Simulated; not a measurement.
## Energy ranking of NaAsF6 structures

All numbers below come from DFT PBE, scalar-relativistic, plane waves, PAW. Settings: cutoff 420 eV, Γ-centred meshes no coarser than 0.19 Å⁻¹ for metals and 0.3 Å⁻¹ for insulators (2π included), Gaussian smearing.

All energies are static (0 K, no zero-point motion). Larger cells and other orderings weren't all tried, so the list isn't exhaustive. No run is spin-polarised.

| # | started from | space group | atoms | V (Å³/atom) | ΔE (meV/atom) | gap on mesh (eV) |
| --- | --- | --- | --- | --- | --- | --- |
| 1 | database cell | R-3 (No. 148) | 8 | 15.8 | 0 | 5.27 |
| 2 | database cell | Fm-3m (No. 225) | 8 | 17.3 | 3 | 5.11 |

The first two are tied within the noise. The first: Space group R-3 (No. 148), trigonal, a = 5.527 Å, c = 14.311 Å. Na is coordinated by 6 F at 2.36 Å; As is coordinated by 6 F at 1.77 Å; around F lie 1 As at 1.77 Å. Its energy against the elements is -2.371 eV/atom. Formation energies are uncorrected and refer to the lowest elemental structures computed at the same level (F₂ as a molecule).

```xyz
8
Lattice="2.7636 1.5955 4.7704 -2.7636 1.5955 4.7704 0.0000 -3.1911 4.7704" Properties=species:S:1:pos:R:3 pbc="T T T"
Na    0.0000    0.0000    7.1556
As    0.0000    0.0000    0.0000
F    -0.5226    1.8477    8.5214
F     0.5226   -1.8477    5.7897
F    -1.3389   -1.3764    8.5214
F     1.3389    1.3764    5.7897
F     1.8614   -0.4713    8.5214
F    -1.8614    0.4713    5.7897
```

The second: Space group Fm-3m (No. 225), cubic, a = 8.205 Å. Na is coordinated by 6 F at 2.34 Å; As has 6 F at 1.76 Å; around F lie 1 As at 1.76 Å.

Run times: 10 of the runs behind this took 2.2 s to 4.1 min of wall time each (median 20 s), on 1 to 4 threads of Arm Neoverse N1 or Arm Neoverse V1 (where recorded). Among them: PBE relaxation (2 atoms), 25 s on one thread; PBE cell relaxation (6 runs, 2 to 8 atoms), 3.1 s to 4.1 min each on 1 to 4 threads. This isn't a like-for-like benchmark. Some hosts were shared with other jobs. The program was a development build.
